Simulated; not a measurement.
## MgBr2: the effect of functional

MgBr2:

```
Br Mg
1.0
     3.81000    0.00000    0.00000
    -1.90500    3.29956    0.00000
     0.00000    0.00000    6.26000
Br Mg
2 1
Direct
  0.66667 0.33333 0.75000
  0.33333 0.66667 0.25000
  0.00000 0.00000 0.00000
```

Alike in all runs:

| Quantity | Value |
| --- | --- |
| Program | unnamed code |
| Task | band structure |
| Potentials or basis | all-electron LAPW, scalar-relativistic |
| Basis error allowed | 0.002 eV/atom |
| k mesh | 8 × 8 × 5 |
| Occupations | fermi-dirac, width 0.05 eV |
| Spin | no spin polarisation |

```tsv
functional	cutoff	gap on the mesh (eV)	pressure (GPa)	largest force (eV/Å)
LDA	175 eV (chosen from the basis error)	3.94	-2.6	0.49
PBEsol	174 eV (chosen from the basis error)	?	?	?
r2SCAN	174 eV (chosen from the basis error)	5.12	-0.3	0.44
```

Q: What does the run with functional PBEsol give?

A: gap on the mesh 4.12 eV; pressure -0.9 GPa; largest force 0.40 eV/Å.

Caveats: the cell's inner coordinates are idealised or old, which leaves forces on the atoms; this functional lacks dispersion, which binds the layers, so the pressure and a relaxed spacing across them are unreliable (some runs).

Wall time of the runs with 3 atoms in the input: LDA band structure, 10 s; PBEsol band structure, 10 s; r2SCAN band structure, 12 s. They ran on 2 threads of Arm Neoverse V2. This isn't a like-for-like benchmark. The hosts were shared, and the program was a development build.
